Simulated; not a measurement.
**LiBr: the effect of functional**

Crystal: LiBr.

```xyz
2
Lattice="0.0000 2.7135 2.7135 2.7135 0.0000 2.7135 2.7135 2.7135 0.0000" Properties=species:S:1:pos:R:3 pbc="T T T"
Br    2.7135    2.7135    2.7135
Li    0.0000    0.0000    0.0000
```

The cell isn't the ideal one: volume scaled by 0.96.

Alike in all runs:

| Quantity | Value |
| --- | --- |
| Program | unnamed code |
| Task | single point |
| Potentials or basis | all-electron LAPW, scalar-relativistic |
| Basis error allowed | 0.001 eV/atom |
| k mesh | 8 × 8 × 8 |
| Occupations | fermi-dirac, width 0.05 eV |
| Spin | no spin polarisation |

```tsv
functional	cutoff	gap on the mesh (eV)	pressure (GPa)
LDA	147 eV (chosen from the basis error)	?	?
PBEsol	146 eV (chosen from the basis error)	4.94	-0.3
r2SCAN	147 eV (chosen from the basis error)	6.02	0.9
```

Question: What does the run with functional LDA give?

Answer: gap on the mesh 4.83 eV; pressure -1.9 GPa.

A k mesh can miss the band edges.

Wall times with 2 atoms in the input: PBEsol single point, 2 s; LDA single point, 2.1 s; r2SCAN single point, 3.2 s. They ran on one thread of Intel Xeon Platinum 8488C (Sapphire Rapids). This isn't a like-for-like benchmark. The hosts were shared with other jobs. The program was a development build.
